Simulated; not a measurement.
Input and command of a calculation (plane waves; scalar-relativistic PAW potentials unless the input names others):

```yaml
crystal:
  lattice:
    - [0.0, 1.899058751, 1.899058751]
    - [1.899058751, 0.0, 1.899058751]
    - [1.899058751, 1.899058751, 0.0]
  atoms:
    - { symbol: Ir, position: [0.0, 0.0, 0.0] }
basis:
  ecutwfc: 420
kpoints:
  mp_grid: { grid: [20, 20, 20] }
hamiltonian:
  xc: pbesol
scf:
  max_iter: 60
output:
  forces: true
  eigenvalues: true
  stress: true
relax:
  adjacent_minimum: "off"
  f_tol: 0.001
  max_steps: 60
  cell: { stress_tol: 0.02, p_target: 22.0 }
```

```bash
dft run input.yaml --threads 1 --pin off --max-ram 3072MiB --backend cpu --events-out ev --progress --plain --runs-dir out
```

Will this input run?

The program refuses it, because of no occupation method (scf.occupations: {"method": "fermi_dirac", "width": 0.15} → not typed). With the sound run's settings it is accepted.

Abridged log:
```
Error: YAML parse error: `scf.occupations.method` is required: fixed only where the cell keeps a band gap throughout the run, explicit beside scf.occupations.values (under evaluate: without them), else a smearing such as fermi_dirac (scf.occupations.width is optional; its entry in the input reference gives the default)
```